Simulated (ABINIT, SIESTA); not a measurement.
This is a calculation of MoN2 for SIESTA 5.4.2. Atoms were shifted at random by some hundredths of an Å from the given cell, which wasn't relaxed again for these runs. The cell comes from a database or a generator and needn't be the stable form of this composition.

MoN2.fdf

```
SystemName                      MoN2
SystemLabel                     MoN2
NumberOfSpecies                 2
NumberOfAtoms                   6
%block ChemicalSpeciesLabel
  1  42 Mo
  2   7 N
%endblock ChemicalSpeciesLabel

LatticeConstant                 1.0 Ang
%block LatticeVectors
     5.3647070000    -1.8690040000     0.0000000000
     5.3647070000     1.8690040000     0.0000000000
    -1.5857620000     0.0000000000     3.8732050000
%endblock LatticeVectors
AtomicCoordinatesFormat         Fractional
%block AtomicCoordinatesAndAtomicSpecies
     0.6175170000     0.6197990000     0.3131790000  1  Mo
     0.3747530000     0.3902020000     0.6900810000  1  Mo
     0.5738190000     0.5931140000     0.8443410000  2  N
     0.4143360000     0.4189390000     0.1685950000  2  N
     0.8270930000     0.8346600000     0.5510410000  2  N
     0.1616580000     0.1773720000     0.4607350000  2  N
%endblock AtomicCoordinatesAndAtomicSpecies

%block kgrid.MonkhorstPack
    8   0   0  0.0
    0   8   0  0.0
    0   0   7  0.0
%endblock kgrid.MonkhorstPack
XC.Functional                   GGA
XC.Authors                      PBE
PAO.BasisSize                   DZP
PAO.EnergyShift                 0.003 Ry
Mesh.Cutoff                     800 Ry
OccupationFunction              FD
ElectronicTemperature           0.05 eV
MaxSCFIterations                120
SCF.MustConverge                false
SCF.Mixer.Method                Pulay
SCF.Mixer.Weight                0.25
SCF.Mixer.History               8
SCF.DM.Tolerance                5.0e-05
SCF.H.Tolerance                 1.0e-03 eV
WriteForces                     true
Charge.Mulliken                 end
%block PAO.Basis
  Mo 5
  n=4 0 2
    3.234 0.000
  n=5 0 2
    8.986 0.000
  n=4 1 2
    3.729 0.000
  n=5 1 1
    8.986
  n=4 2 2
    6.762 0.000
%endblock PAO.Basis
```

Potentials or basis: PseudoDojo 0.4 standard (PBE files), converted to PSML, two zetas on semicore shells, DZP (energy shift 0.003 Ry; two zetas on semicore shells).

Run with:

```sh
$ siesta < MoN2.fdf > MoN2.out 2>&1
```

Question: Set up the same calculation for ABINIT 10.8.3 (patched build). Potentials or basis there: JTH PAW PBE v2.0, cutoff 707 eV.

Answer: As run (cutoffs and basis follow the program's own potentials, and thresholds, step limits or extra output files can differ):

File run.abi:

```
# Pseudopotentials
pp_dirpath "./"
pseudos "Mo.GGA_PBE-JTH.xml, N.GGA_PBE-JTH.xml"

# Structure
acell 5.6809556545 5.6809556545 4.185254842 Angstrom
rprim
     0.9443317861    -0.3289946470     0.0000000000
     0.9443317861     0.3289946470     0.0000000000
    -0.3788925788     0.0000000000     0.9254406592
ntypat 2
znucl 42 7
natom 6
typat 1 1 2 2 2 2
xred
     0.6175170000     0.6197990000     0.3131790000
     0.3747530000     0.3902020000     0.6900810000
     0.5738190000     0.5931140000     0.8443410000
     0.4143360000     0.4189390000     0.1685950000
     0.8270930000     0.8346600000     0.5510410000
     0.1616580000     0.1773720000     0.4607350000
chkprim 0
chksymtnons 0
tolsym 1.0e-6

# Plane-wave basis
ecut 26.0
pawecutdg 48.0
pawxcdev 0

# k points
kptopt 1
ngkpt 8 8 7
nshiftk 1
shiftk 0.0 0.0 0.0

# Exchange and correlation
ixc 11

# Bands and occupations
nband 29
occopt 3
tsmear 0.05 eV

# SCF cycle
nstep 100
tolvrs 1.0e-9

# Output
iomode 3
prtwf 0
prtden 0
prteig 0
prtebands 0
enunit 2
```

Potentials or basis: JTH PAW PBE v2.0.

Launch:

```sh
$ mpirun --bind-to none -np 4 abinit run.abi > log 2>&1
```

Both were run:

|  | SIESTA | ABINIT |
| --- | --- | --- |
| Pressure | 1.2 GPa | -5.2 GPa |
| Energy over the undisturbed cell | 10.3 meV/atom | 13.2 meV/atom |

The two runs disagree by more than potentials and bases usually give (in gap, levels, pressure or energy); the cause wasn't traced.

Pressure is positive in compression.

Wall time with 6 atoms in the input: PBE single point in ABINIT, 11 min on 4 MPI ranks of Arm Neoverse N1. Time covers all that its run computed. The hosts were shared with other jobs.
